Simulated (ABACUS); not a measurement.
# NiI2 (R-3m) in ABACUS: reference runs

Aim: a first look at NiI2 with PBEsol, on the cell as given and on a disturbed one.

Program: ABACUS 3.10.1. These are calculated values, not measurements. Logs are shortened: lines on timing, memory, paths and dates and some standing lists are left out, and cuts for length are marked.

## Step 1: The structure

Symmetry: R-3m, No. 166, trigonal system. The conventional cell has a = 3.892 Å, b = 3.892 Å, c = 19.634 Å, α = 90.00°, β = 90.00°, γ = 120.00°. Around I (site symmetry 3m) lie 3 Ni at 2.78 Å. Ni (site symmetry -3m) has 6 I at 2.78 Å as nearest neighbours.

## Step 2: Single point, PBEsol, collinear spin, ferromagnetic start

Contents of INPUT:

```
INPUT_PARAMETERS
suffix              NiI2
calculation         scf
basis_type          pw
pseudo_dir          ./
symmetry            1
dft_functional      pbesol
ecutwfc             98
pseudo_rcut         7
nspin               2
nbands              21
ks_solver           dav
smearing_method     fd
smearing_sigma      0.00367493
scf_thr             1e-08
scf_nmax            100
mixing_type         broyden
mixing_beta         0.4
cal_force           1
cal_stress          1
kpar                4
```

Contents of STRU:

```
ATOMIC_SPECIES
I 126.9045 I.upf
Ni 58.6934 Ni.upf

LATTICE_CONSTANT
1.8897261246

LATTICE_VECTORS
1.9460000000 1.1235236238 6.5446666667
-1.9460000000 1.1235236238 6.5446666667
0.0000000000 -2.2470472477 6.5446666667

ATOMIC_POSITIONS
Direct

I
0.0
2
0.7500000000 0.7500000000 0.7500000000 1 1 1 mag 0
0.2500000000 0.2500000000 0.2500000000 1 1 1 mag 0

Ni
0.0
1
0.0000000000 0.0000000000 0.0000000000 1 1 1 mag 1
```

Contents of KPT:

```
K_POINTS
0
Gamma
8 8 8 0 0 0
```

Potentials or basis: PseudoDojo NC SR 0.4.1 PBEsol standard, plane waves.

On the command line:

```console
$ OMP_NUM_THREADS=1 mpirun -np 4 abacus > log
```

running log:

```text
ABACUS v3.10.1

               Atomic-orbital Based Ab-initio Computation at UStc

 ------------------------------------------------------------------------------------

 READING GENERAL INFORMATION
                           global_out_dir = OUT.NiI2/
                           global_in_card = INPUT
                               pseudo_dir = ./
[... 8 lines left out ...]

 READING ATOM TYPE 1
                               atom label = I
                      L=0, number of zeta = 1
                      L=1, number of zeta = 1
                      L=2, number of zeta = 1
             number of atom for this type = 2
               magnetization of element 1 = 0

 READING ATOM TYPE 2
                               atom label = Ni
                      L=0, number of zeta = 1
                      L=1, number of zeta = 1
                      L=2, number of zeta = 1
             number of atom for this type = 1
               magnetization of element 2 = 1

                        TOTAL ATOM NUMBER = 3
DIRECT COORDINATES
    atom                   x                   y                   z     mag                  vx                  vy                  vz
taud_I1            0.7500000000        0.7500000000        0.7500000000  0.0000        0.0000000000        0.0000000000        0.0000000000
taud_I2            0.2500000000        0.2500000000        0.2500000000  0.0000        0.0000000000        0.0000000000        0.0000000000
taud_Ni1            0.0000000000        0.0000000000        0.0000000000  1.0000        0.0000000000        0.0000000000        0.0000000000

                          Volume (Bohr^3) = 579.376
                             Volume (A^3) = 85.8545

 Lattice vectors: (Cartesian coordinate: in unit of a_0)
               +1.946            +1.12352            +6.54467
               -1.946            +1.12352            +6.54467
                   +0            -2.24705            +6.54467
 Reciprocal vectors: (Cartesian coordinate: in unit of 2 pi/a_0)
            +0.256937           +0.148343          +0.0509321
            -0.256937           +0.148343          +0.0509321
                   +0           -0.296686          +0.0509321
 The esolver type has been set to : ksdft_pw

                PAO radial cut off (Bohr) = 7

 Read in pseudopotential file is I.upf
                     pseudopotential type = NC
          exchange-correlation functional = PBESOL
                 nonlocal core correction = 1
                        valence electrons = 7
                                     lmax = 2
                           number of zeta = 2
[... 7 lines left out ...]
                PAO radial cut off (Bohr) = 7

 Read in pseudopotential file is Ni.upf
                     pseudopotential type = NC
          exchange-correlation functional = PBESOL
                 nonlocal core correction = 1
                        valence electrons = 18
                                     lmax = 2
                           number of zeta = 4
                     number of projectors = 6
                           L of projector = 0
                           L of projector = 0
                           L of projector = 1
[... 172 lines left out ...]
        1            797          11105

 SETUP NONLOCAL PSEUDOPOTENTIALS IN PLANE WAVE BASIS
 I non-local projectors:
 projector 1 L=0
 projector 2 L=0
 projector 3 L=1
 projector 4 L=1
 projector 5 L=2
 projector 6 L=2
 Ni non-local projectors:
 projector 1 L=0
 projector 2 L=0
 projector 3 L=1
 projector 4 L=1
 projector 5 L=2
 projector 6 L=2
      TOTAL NUMBER OF NONLOCAL PROJECTORS = 54

 Init Non-Local PseudoPotential table :
 Init Non-Local-Pseudopotential done.

                                     npwx = 9527

 Make real space PAO into reciprocal space.
       max mesh points in Pseudopotential = 701
     dq(describe PAO in reciprocal space) = 0.01
                                    max q = 1192

 number of pseudo atomic orbitals for I is 2
WARNING: norm of atomic wavefunction # 1 of atomic type I is 0.999992, renormalized
WARNING: norm of atomic wavefunction # 2 of atomic type I is 0.999442, renormalized

 number of pseudo atomic orbitals for Ni is 4
WARNING: norm of atomic wavefunction # 3 of atomic type Ni is 0.999993, renormalized
WARNING: norm of atomic wavefunction # 4 of atomic type Ni is 0.997817, renormalized

 -------------------------------------------
 SELF-CONSISTENT
 -------------------------------------------

                                 init_chg = atomic

 PW ALGORITHM --------------- ION=   1  ELEC=   1--------------------------------

          total magnetism (Bohr mag/cell) = 0.365371
       absolute magnetism (Bohr mag/cell) = 0.378993
                        nelec for spin up = 16.1827
                      nelec for spin down = 15.8173
[... 209 lines left out ...]
 Density error is 5.34759165653e-09
                          Error Threshold = 2.62861315139e-10
----------------------------------------------------------
     Energy           Rydberg                 eV
----------------------------------------------------------
 E_KohnSham     -387.1157705788      -5266.9802655326
 E_KS(sigma->0) -387.1154689822      -5266.9761620999
 E_Harris       -387.1154099624      -5266.9753590947
 E_band         -35.0325893219       -476.6428304724
 E_one_elec     -349.6459983488      -4757.1778604421
 E_Hartree      185.7386455174       2527.1039178390
 E_xc           -58.2277483654       -792.2291594790
 E_Ewald        -164.9800661888      -2244.6689565851
 E_entropy(-TS) -0.0006031933        -0.0082068653
 E_descf        0.0000000000         0.0000000000
 E_exx          0.0000000000         0.0000000000
 E_Fermi        0.4781758860         6.5059166955
----------------------------------------------------------

 charge density convergence is achieved
 final etot is -5266.9802655 eV
 EFERMI = 6.5059166955 eV

 STATE ENERGY(eV) AND OCCUPATIONS    NSPIN == 2
SPIN UP :
 1/17 kpoint (Cartesian) = 0.0000 0.0000 0.0000 (9483 pws)
       1       -95.7311     0.00195312
       2       -56.2381     0.00195312
       3       -56.1907     0.00195312
       4       -56.1907     0.00195312
       5       -7.03582     0.00195312
       6       -6.03720     0.00195312
[... 128 lines left out ...]
      20        12.5174    7.14472e-55
      21        13.4920    2.44878e-63

[... levels at 28 further k points ...]

------------------------------------------------------------------------------------------
 TOTAL-FORCE (eV/Angstrom)
------------------------------------------------------------------------------------------
                        I1         0.0000000000         0.0000000000        -1.0066327801
                        I2         0.0000000000         0.0000000000         1.0066327801
                       Ni1         0.0000000000         0.0000000000         0.0000000000
------------------------------------------------------------------------------------------

----------------------------------------------------------------
 TOTAL-STRESS (KBAR)
----------------------------------------------------------------
       -25.3240589325         0.0000000000         0.0000000000
         0.0000000000       -25.3240589330        -0.0000000001
         0.0000000000        -0.0000000001       -49.3032306036
----------------------------------------------------------------
 TOTAL-PRESSURE: -33.317116 KBAR

 --------------------------------------------
 !FINAL_ETOT_IS -5266.9802655325602245 eV
 --------------------------------------------
```

Run time: 6.7 min. Hardware: 4 MPI ranks of Intel Xeon 6975P-C (Granite Rapids), shared host; peak memory 2 GiB.

What came out:

* Free energy: -5266.9803 eV
* Pressure: -3.3 GPa
* Largest force: 1.007 eV/Å
* Band gap on the k mesh: none (metal or under the smearing width)
* Net moment: -1.92 μB per cell
* Absolute moment: 1.98 μB per cell

Forces in eV/Å, atoms in the order of the input:
```
I    0.000  0.000 -1.007
I    0.000  0.000  1.007
Ni   0.000  0.000  0.000
```

Caveat: semilocal functionals often make such compounds metallic where correlation or magnetic order opens a gap, which also shifts bond lengths; forces of over 1 eV/Å show positions far from the minimum, so gaps and moduli don't describe the material at rest. Spin-orbit coupling is left out, which matters for the levels of I.

## Step 3: Single point, PBEsol, collinear spin, ferromagnetic start (atoms moved at random, drawn with an rms of 0.05 Å)

INPUT is that of step 2.

Contents of STRU:

```
ATOMIC_SPECIES
I 126.9045 I.upf
Ni 58.6934 Ni.upf

LATTICE_CONSTANT
1.8897261246

LATTICE_VECTORS
1.9460000000 1.1235236238 6.5446666667
-1.9460000000 1.1235236238 6.5446666667
0.0000000000 -2.2470472477 6.5446666667

ATOMIC_POSITIONS
Direct

I
0.0
2
0.7545150000 0.7521530000 0.7358600000 1 1 1 mag 0
0.2432910000 0.2566880000 0.2493930000 1 1 1 mag 0

Ni
0.0
1
-0.0097040000 0.0102480000 -0.0027830000 1 1 1 mag 1
```

KPT is that of step 2.

Potentials or basis: PseudoDojo NC SR 0.4.1 PBEsol standard, plane waves.

On the command line:

```console
$ OMP_NUM_THREADS=1 mpirun -np 4 abacus > log
```

running log:

```text
ABACUS v3.10.1

               Atomic-orbital Based Ab-initio Computation at UStc

 ------------------------------------------------------------------------------------

 READING GENERAL INFORMATION
                           global_out_dir = OUT.NiI2/
                           global_in_card = INPUT
                               pseudo_dir = ./
[... 8 lines left out ...]

 READING ATOM TYPE 1
                               atom label = I
                      L=0, number of zeta = 1
                      L=1, number of zeta = 1
                      L=2, number of zeta = 1
             number of atom for this type = 2
               magnetization of element 1 = 0

 READING ATOM TYPE 2
                               atom label = Ni
                      L=0, number of zeta = 1
                      L=1, number of zeta = 1
                      L=2, number of zeta = 1
             number of atom for this type = 1
               magnetization of element 2 = 1

                        TOTAL ATOM NUMBER = 3
DIRECT COORDINATES
    atom                   x                   y                   z     mag                  vx                  vy                  vz
taud_I1            0.7545150000        0.7521530000        0.7358600000  0.0000        0.0000000000        0.0000000000        0.0000000000
taud_I2            0.2432910000        0.2566880000        0.2493930000  0.0000        0.0000000000        0.0000000000        0.0000000000
taud_Ni1            0.9902960000        0.0102480000        0.9972170000  1.0000        0.0000000000        0.0000000000        0.0000000000

                          Volume (Bohr^3) = 579.376
                             Volume (A^3) = 85.8545

 Lattice vectors: (Cartesian coordinate: in unit of a_0)
               +1.946            +1.12352            +6.54467
               -1.946            +1.12352            +6.54467
                   +0            -2.24705            +6.54467
 Reciprocal vectors: (Cartesian coordinate: in unit of 2 pi/a_0)
            +0.256937           +0.148343          +0.0509321
            -0.256937           +0.148343          +0.0509321
                   +0           -0.296686          +0.0509321
 The esolver type has been set to : ksdft_pw

                PAO radial cut off (Bohr) = 7

[... 211 lines left out ...]

 number of pseudo atomic orbitals for I is 2
WARNING: norm of atomic wavefunction # 1 of atomic type I is 0.999992, renormalized
WARNING: norm of atomic wavefunction # 2 of atomic type I is 0.999442, renormalized

 number of pseudo atomic orbitals for Ni is 4
WARNING: norm of atomic wavefunction # 3 of atomic type Ni is 0.999993, renormalized
WARNING: norm of atomic wavefunction # 4 of atomic type Ni is 0.997817, renormalized

 -------------------------------------------
 SELF-CONSISTENT
 -------------------------------------------

                                 init_chg = atomic

 PW ALGORITHM --------------- ION=   1  ELEC=   1--------------------------------

          total magnetism (Bohr mag/cell) = 0.37559
       absolute magnetism (Bohr mag/cell) = 0.389302
                        nelec for spin up = 16.1878
                      nelec for spin down = 15.8122
[... 225 lines left out ...]
 Density error is 8.254264681e-09
                          Error Threshold = 5.54058561978e-10
----------------------------------------------------------
     Energy           Rydberg                 eV
----------------------------------------------------------
 E_KohnSham     -387.1187035221      -5267.0201702728
 E_KS(sigma->0) -387.1184086870      -5267.0161588354
 E_Harris       -387.1203052563      -5267.0419629851
 E_band         -35.0592630015       -477.0057445004
 E_one_elec     -351.8319592202      -4786.9193838978
 E_Hartree      186.8245921487       2541.8789797482
 E_xc           -58.2390325394       -792.3826885428
 E_Ewald        -163.8717142410      -2229.5890547055
 E_entropy(-TS) -0.0005896702        -0.0080228749
 E_descf        0.0000000000         0.0000000000
 E_exx          0.0000000000         0.0000000000
 E_Fermi        0.4794506223         6.5232603729
----------------------------------------------------------

 charge density convergence is achieved
 final etot is -5267.0201703 eV
 EFERMI = 6.5232603729 eV

 STATE ENERGY(eV) AND OCCUPATIONS    NSPIN == 2
SPIN UP :
 1/65 kpoint (Cartesian) = 0.0000 0.0000 0.0000 (9483 pws)
       1       -95.7343     0.00195312
       2       -56.2387     0.00195312
       3       -56.1991     0.00195312
       4       -56.1937     0.00195312
       5       -7.06407     0.00195312
       6       -6.04732     0.00195312
[... 128 lines left out ...]
      20        12.5522    1.67995e-55
      21        13.4037    6.75084e-63

[... levels at 124 further k points ...]

------------------------------------------------------------------------------------------
 TOTAL-FORCE (eV/Angstrom)
------------------------------------------------------------------------------------------
                        I1        -0.0621466277        -0.0497388871        -0.8584562845
                        I2        -0.0149661557         0.0098282261         0.9070227604
                       Ni1         0.0771127835         0.0399106610        -0.0485664759
------------------------------------------------------------------------------------------

----------------------------------------------------------------
 TOTAL-STRESS (KBAR)
----------------------------------------------------------------
       -23.1802916990         0.0413219567        -1.1242805791
         0.0413219567       -23.2198967292        -1.3922123450
        -1.1242805791        -1.3922123450       -43.2745662800
----------------------------------------------------------------
 TOTAL-PRESSURE: -29.891585 KBAR

 --------------------------------------------
 !FINAL_ETOT_IS -5267.0201702728390956 eV
 --------------------------------------------
```

Run time: 28 min. Hardware: 4 MPI ranks of Intel Xeon 6975P-C (Granite Rapids), shared host; peak memory 3.2 GiB.

What came out:

- Free energy: -5267.0202 eV
- Pressure: -3.0 GPa
- Largest force: 0.907 eV/Å
- Band gap on the k mesh: none (metal or under the smearing width)
- Net moment: -1.92 μB per cell
- Absolute moment: 1.98 μB per cell

Forces in eV/Å, atoms in the order of the input:
```
I   -0.062 -0.050 -0.858
I   -0.015  0.010  0.907
Ni   0.077  0.040 -0.049
```

Levels at points of the mesh, in eV from the Fermi level:
Spin up:
| k point | band 12 | band 13 | band 14 | band 15 | band 16 | band 17 | band 18 | band 19 |
| --- | --- | --- | --- | --- | --- | --- | --- | --- |
| (0.00, 0.00, 0.00) | -1.16 | -0.63 | -0.50 | -0.45 | 0.84 | 0.87 | 3.57 | 4.46 |
| (0.50, 0.00, 0.00) | -1.90 | -1.27 | -0.98 | -0.94 | 0.33 | 0.55 | 3.49 | 4.67 |
| (0.00, 0.50, 0.00) | -1.90 | -1.27 | -0.98 | -0.95 | 0.35 | 0.53 | 3.49 | 4.67 |
| (0.50, 0.50, 0.00) | -2.16 | -1.32 | -0.98 | -0.96 | 0.82 | 0.94 | 2.29 | 4.47 |
| (0.00, 0.00, 0.50) | -1.90 | -1.26 | -0.98 | -0.96 | 0.36 | 0.52 | 3.48 | 4.68 |
| (0.50, 0.00, 0.50) | -2.17 | -1.32 | -0.98 | -0.95 | 0.83 | 0.92 | 2.30 | 4.45 |
| (0.00, 0.50, 0.50) | -2.17 | -1.31 | -0.98 | -0.94 | 0.85 | 0.90 | 2.31 | 4.43 |
| (0.50, 0.50, 0.50) | -1.18 | -1.07 | -0.70 | -0.62 | 0.96 | 1.01 | 4.77 | 5.03 |
Spin down:
```csv
k point,band 15,band 16,band 17,band 18,band 19,band 20
"(0.00, 0.00, 0.00)",-0.68,-0.10,-0.08,3.39,4.34,6.29
"(0.50, 0.00, 0.00)",-1.75,-1.08,-0.56,3.23,4.51,6.35
"(0.00, 0.50, 0.00)",-1.76,-1.05,-0.57,3.23,4.51,6.48
"(0.50, 0.50, 0.00)",-1.78,-0.20,-0.17,2.06,4.34,5.03
"(0.00, 0.00, 0.50)",-1.76,-1.02,-0.58,3.22,4.51,6.55
"(0.50, 0.00, 0.50)",-1.78,-0.20,-0.18,2.07,4.33,5.03
"(0.00, 0.50, 0.50)",-1.77,-0.20,-0.18,2.08,4.30,5.04
"(0.50, 0.50, 0.50)",-0.86,0.05,0.10,4.66,4.81,6.60
```

Caveat: semilocal functionals often make such compounds metallic where correlation or magnetic order opens a gap, which also shifts bond lengths.
